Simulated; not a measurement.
# AlCu: what symmetry allows forces and stress to be

```
Al Cu
1.0
     3.16255   -0.02914    0.02914
    -0.02914    3.08411    0.05995
     0.02914    0.05995    3.08411
Al Cu
1 1
Direct
  0.00000 0.03538 0.03538
  0.50000 0.46462 0.46462
```

Theory: DFT PBEsol, scalar-relativistic, plane waves, PAW.

Plane waves to 420 eV, a k mesh through Γ of 12×12×12 on the computed 2-atom cell and Gaussian smearing (0.10 eV); no spin polarisation.

This distorted cell has space group C2, with 2 operations.

Task: Without a calculation: in which directions can each atom feel a force?

Result: A force must be left unchanged by every operation that keeps its atom in place, so it lies in the space that those operations leave fixed. Atoms that the group maps onto each other feel forces of one size.
| atom | site symmetry | operations at the site | equivalent to atom | allowed force (Cartesian) |
| --- | --- | --- | --- | --- |
| Al1 | 2 | 2 | 1 | along (0.00, 0.71, 0.71) |
| Cu2 | 2 | 2 | 2 | along (0.00, 0.71, 0.71) |

That leaves 2 independent force components of 6, tied by 1 condition that the forces sum to zero, so 1 remains. A relaxation in this cell that keeps the symmetry moves the atoms in these directions alone.

Task: And the stress tensor?

Result: It must be invariant under the point group, which leaves 4 independent components: yy = zz. Further linear relations between components hold in this frame.

Task: Do the computed values obey this?

Result: Yes. Forces (eV/Å):
```
Al1  0.000 -0.439 -0.439
Cu2  0.000  0.439  0.439
```

Stress (GPa, compression positive, xx yy zz yz xz xy): -10.59 -10.76 -10.76 2.12 -0.06 0.06. The program imposes the same operations on density, forces and stress, so this confirms the analysis and is no independent test of the calculation.

Time and hardware: the PBEsol single point behind this (2 atoms in its input) needed 19 s of wall time on one thread (processor not recorded). The program was a development build.
